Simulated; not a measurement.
**Course of a relaxation: In₂GaAs₃**

The cell of In₂GaAs₃ is invented: random cell by space group and Wyckoff sites (P-62m, No. 189). Lengths were set from tabulated atomic sizes, so they are only a guess.

```
In Ga As
1.0
     5.16212    0.00000    0.00000
    -2.58106    4.47053    0.00000
     0.00000    0.00000    6.88492
In Ga As
2 1 3
Cartesian
  0.0000 0.0000 2.0905
  0.0000 0.0000 4.7944
  0.0000 0.0000 0.0000
  1.7581 0.0000 0.0000
  -0.8791 1.5226 0.0000
  1.7020 2.9480 0.0000
```

These are results of an electronic-structure code, DFT PBE, scalar-relativistic, plane waves, PAW, not measurements. Cutoff 420 eV, Gaussian smearing, Γ-centred meshes. Cell and atoms relax first on a coarse mesh and then on a finer one. In between, the cell is made exact in the group found at 0.06 Å. In metals the finer mesh still leaves noise of several meV/atom or more. The steps can't lower the symmetry of their start. No spin polarisation.

Steps on the 6×6×4 mesh (6 atoms, 13 steps). The free energy counts from the last step; the plane-wave basis is renewed at times, which shifts energy and pressure.

```csv
step,ΔF (meV/atom),V (Å³/atom),P (GPa),largest force component (eV/Å)
1,3366.8,26.48,61.61,23.602
2,1252.3,28.11,29.18,8.981
3,539.5,31.43,14.27,4.623
4,187.1,33.65,6.50,1.812
5,71.0,35.88,2.48,0.661
6,44.4,37.91,-0.29,0.066
7,43.7,37.55,0.03,0.047
8,43.5,37.50,0.02,0.006
9,21.0,37.50,1.01,0.032
10,7.0,39.38,0.35,0.058
11,1.2,40.92,0.04,0.034
12,0.8,41.53,-0.03,0.036
13,0.0,41.53,-0.02,0.037
```

The relaxed structure, after a last relaxation on the converged mesh:

```cif
data_structure
_symmetry_space_group_name_H-M 'P 1'
_symmetry_Int_Tables_number 1
_cell_length_a 5.6236
_cell_length_b 5.6236
_cell_length_c 9.2669
_cell_angle_alpha 90.000
_cell_angle_beta 90.000
_cell_angle_gamma 120.000
_cell_volume 253.80
loop_
_atom_site_label
_atom_site_type_symbol
_atom_site_fract_x
_atom_site_fract_y
_atom_site_fract_z
_atom_site_occupancy
In1 In 0.00000 0.00000 0.29574 1
In2 In 0.00000 0.00000 0.70426 1
Ga1 Ga 0.00000 0.00000 0.00000 1
As1 As 0.43725 0.00000 0.00000 1
As2 As 0.00000 0.43725 0.00000 1
As3 As 0.56275 0.56275 0.00000 1
```

The symmetry stays P-62m (No. 189). The volume per atom grows by 59.7 %, from 26.5 to 42.3 Å³. The shortest distance goes from 1.76 Å (Ga–As) to 2.46 Å (Ga–As). The ratio c/a of the conventional cell changes by a factor of 1.24. The energy falls by about 3.4 eV/atom (the start's value is from the coarse mesh). In is surrounded by 1 Ga at 2.74 Å; Ga is surrounded by 3 As at 2.46 Å, 2 In at 2.74 Å and 3 As at 3.16 Å; around As lie 1 Ga at 2.46 Å, 4 As at 2.88 Å and 1 Ga at 3.16 Å.

```yaml
Volume_per_atom: 42.3 Å³
Density: 3.4 g/cm³
Formation_energy: +0.50 eV/atom
Gap_on_the_12×12×4_mesh_of_the_6-atom_cell: 0 eV (a metal)
```

Formation energies are uncorrected and refer to the elements' standard structures at the same level.

The last run used Gaussian smearing of 0.10 eV. Weakly bound directions are ill-defined at this level, which has no dispersion term. The reference form of As is held partly by dispersion forces, which this level lacks. Symmetry constrained the relaxation, so the result can be a saddle point. In all, the 3 runs took 4.1 min on 1 thread of Intel(R) Xeon(R) 6975P-C (Granite Rapids), on a shared host. Another cell of In2GaAs3 relaxed alike, in I-4m2 (a Materials Project cell), lies 0.76 eV/atom lower, so this cell isn't the stable form at this level.
